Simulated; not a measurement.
# Cs2LiInCl6 (Fm-3m)

Level of theory: DFT PBE, scalar-relativistic, plane waves, PAW.

Cutoff 420 eV; k points 4×4×4 on the computed 10-atom cell (Γ-centred); Gaussian smearing, width 0.02 eV; no spin polarisation.

The structure is relaxed at this level of theory with its symmetry kept. Whether it is the stable form of this composition wasn't checked.

```
Cs Li In Cl
1.0
     0.00000    5.24677    5.24677
     5.24677    0.00000    5.24677
     5.24677    5.24677    0.00000
Cs Li In Cl
2 1 1 6
Direct
  0.75000 0.75000 0.75000
  0.25000 0.25000 0.25000
  0.50000 0.50000 0.50000
  0.00000 0.00000 0.00000
  0.75561 0.24439 0.24439
  0.24439 0.24439 0.75561
  0.24439 0.75561 0.75561
  0.24439 0.75561 0.24439
  0.75561 0.24439 0.75561
  0.75561 0.75561 0.24439
```

```
Space group                                                                                                                                 : Fm-3m (No. 225)
Volume per atom                                                                                                                             : 28.89 Å³
Formation energy from the elements' standard states (uncorrected)                                                                           : -1.689 eV/atom
Kohn–Sham band gap                                                                                                                          : 2.75 eV, direct at Γ
Löwdin character of the top 1 eV of the valence band                                                                                        : Cl 3p 98 %
Löwdin character of the lowest 1 eV of the conduction band                                                                                  : In 5s 48 %, Cl 3p 36 %, unprojected 6 %
Electron masses at the edge by Cartesian direction of the standard setting (m_e; degenerate bands sorted by energy; no spin-orbit coupling) : x: 0.50; y: 0.50; z: 0.50
Hole masses at the edge by Cartesian direction of the standard setting (m_e; degenerate bands sorted by energy; no spin-orbit coupling)     : x: over 30, 1.1, 1.1; y: over 30, 1.1, 1.1; z: over 30, 1.1, 1.1
Bulk modulus                                                                                                                                : 19.4 GPa
Its pressure derivative                                                                                                                     : 5.6
Electronic dielectric constant xx, yy, zz of the standard setting (independent particles)                                                   : 3.4, 3.4, 3.4
Bader charges (e)                                                                                                                           : Cs (2 in the cell) 0.87, Li (1 in the cell) 0.92, In (1 in the cell) 1.63, Cl (6 in the cell) -0.71
```

Spin-orbit coupling is left out, which matters for the bands of heavy elements.

Cost: 12 runs of about 14 core-minutes in all, on AMD EPYC (Zen 3) (shared hosts).